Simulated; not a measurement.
Wanted: the native input for a run.

- Task: density of states
- Functional: RPBE
- Dispersion: D4
- Potentials or basis: built-in PAW
- Cutoff: 420 eV (not typed: the program's choice for these potentials)
- k mesh: 5 × 5 × 5
- Occupations: gaussian, width 0.05 eV
- Spin: spin-orbit coupling, no magnetisation
- Hubbard terms: La f U = 5 eV
- Hubbard projectors: ortho-atomic (the default)
- Double counting: fll (the default)

The system is LaTe.

```
La Te
1.0
     0.00000    3.21800    3.21800
     3.21800    0.00000    3.21800
     3.21800    3.21800    0.00000
La Te
1 1
Direct
  0.00000 0.00000 0.00000
  0.50000 0.50000 0.50000
```

The input as run:

input.yaml

```yaml
crystal:
  lattice:
    - [0.0, 3.218, 3.218]
    - [3.218, 0.0, 3.218]
    - [3.218, 3.218, 0.0]
  atoms:
    - { symbol: La, position: [0.0, 0.0, 0.0] }
    - { symbol: Te, position: [0.5, 0.5, 0.5] }
hamiltonian:
  xc: rpbe
  pseudopotentials: { kind: paw_fr }
  dispersion: d4
  hubbard: { sites: [{ species: La, l: f, u_eff: 5.0 }] }
magnetization:
  noncollinear: true
  spin_orbit: true
kpoints:
  mp_grid: { grid: [5, 5, 5] }
scf:
  occupations: { method: gaussian, width: 0.05 }
  n_extra_bands: 6
output:
  forces: true
  stress: true
  eigenvalues: true
  dos: { projected: false, de: 0.05, nscf_kmesh: { grid: [8, 8, 8] } }
  write_density: true
  write_potential: true
  elf: true
  volumetric_format: npy
```

Potentials or basis: built-in PAW.

Launch:

```bash
$ dft run input.yaml --threads 2 --pin off --max-ram 5632MiB --backend cpu --events-out ev --progress --plain --runs-dir out
```

It gave:

The pressure is 0.0 GPa and the band gap on the k mesh is none (metal or under the smearing width). The density of states at the Fermi level is 1.24 states/eV per cell.

Caveat: the magnetic or orbital state may not be the lowest; U without spin polarisation on a metal has little footing; pairwise dispersion overbinds metals, which lowers pressure and volume; the PAW data sets come from PBE, with cores solved anew for the run's functional, which leaves a small shift of forces and pressure; the U is typed as a test and isn't derived for this compound.

It took 12 s on 2 threads of Arm Neoverse V1, on a shared host, peak memory 0.63 GiB.
